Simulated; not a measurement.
A run of the program is set up as follows.

File input.yaml:

```yaml
crystal:
  lattice:
    - [2.8214747274, 0.0, 0.0]
    - [-1.4107373637, 2.44346879, 0.0]
    - [0.0, 0.0, 4.527088]
  atoms:
    - { symbol: Pt, position: [0.3333333333, 0.6666666667, 0.5] }
    - { symbol: Mo, position: [0.6666666667, 0.3333333333, 0.0] }
hamiltonian:
  xc: rpbe
  pseudopotentials: { kind: paw }
kpoints:
  mp_grid: { grid: [11, 11, 6] }
scf:
  occupations: { method: fermi_dirac, width: 0.05 }
output:
  forces: true
  stress: true
  eigenvalues: true
  write_density: true
  write_potential: true
  elf: true
  volumetric_format: npy
relax:
  f_tol: 0.01
  max_steps: 40
  cell: { stress_tol: 0.05 }
```

Potentials or basis: built-in PAW.

Launch:

```console
$ dft run input.yaml --threads 2 --pin off --max-ram 5632MiB --backend cpu --events-out ev --progress --plain --runs-dir out
```

What does it give for the band gap on the k mesh?

None (metal or under the smearing width).

What does it give for the space group after relaxing (to 0.05 Å)?

P-6m2 (No. 187).

What does it give for the relaxed cell?

a = 2.824 Å, b = 2.824 Å, c = 4.551 Å, α = 90.00°, β = 90.00°, γ = 120.00°.

What does it give for the relaxed volume?

15.72 Å³/atom.

Step by step:
| step | energy change (eV) | largest force (eV/Å) | volume (Å³) |
| --- | --- | --- | --- |
| 1 | 0.0000 | 0.0000 | 31.21 |
| 2 | -0.0016 | 0.0000 | 31.44 |
| 3 | -0.0016 | 0.0000 | 31.44 |
| 4 | -0.0017 | 0.0000 | 31.44 |

Caveat: the plane-wave basis is chosen anew once the cell has moved, so the energies of steps on either side of that aren't comparable; the PAW data sets come from PBE, with cores solved anew for the run's functional, which leaves a small shift of forces and pressure. The run has no spin-orbit coupling, so splittings on Pt are missing.

Cost: the RPBE cell relaxation behind this (2 atoms in its input) needed 21 s of wall time on 2 threads of Intel Xeon at 2.5 GHz (Skylake/Cascade Lake), with a peak memory of 0.4 GiB. The host was shared, so the time is rough. The program was a development build.
